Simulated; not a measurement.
Input and command of a calculation (plane waves; scalar-relativistic PAW potentials unless the input names others):

```yaml
crystal:
  lattice:
    - [-2.7845860546, 2.7845860546, 2.7845860546]
    - [2.7845860546, -2.7845860546, 2.7845860546]
    - [2.7845860546, 2.7845860546, -2.7845860546]
  atoms:
    - { symbol: Si, position: [0.0, 0.0, 0.0], spin: 2.0 }
    - { symbol: F, position: [0.3301009749, 0.3301009749, 0.3301009749] }
    - { symbol: F, position: [0.6698990251, 0.0, 0.0] }
    - { symbol: F, position: [0.0, 0.0, 0.6698990251] }
    - { symbol: F, position: [0.0, 0.6698990251, 0.0] }
basis:
  ecutwfc: 420
kpoints:
  mp_grid: { grid: [6, 6, 6] }
hamiltonian:
  xc: pbe
  dispersion: d3bj
scf:
  occupations: { method: gaussian, width: 0.02 }
  max_iter: 100
output:
  forces: true
  eigenvalues: true
  stress: true
relax:
  adjacent_minimum: "off"
  f_tol: 0.01
  max_steps: 30
```

```bash
dft run input.yaml --threads 1 --pin off --max-ram 2560MiB --backend cpu --events-out ev --progress --plain --runs-dir out
```

Task: What is wrong with this input?

Result: The program refuses it, because of a moment without spin polarisation (crystal.atoms[0].spin: not typed → 2.0). Without that key it is accepted.

Abridged log:
```
Error: inconsistent input (magnetization.spin_polarized): false but per-atom `spin:`, `per_species`, `initial_magnetization`, `magnetic_field`, or `spin_locking` is set
```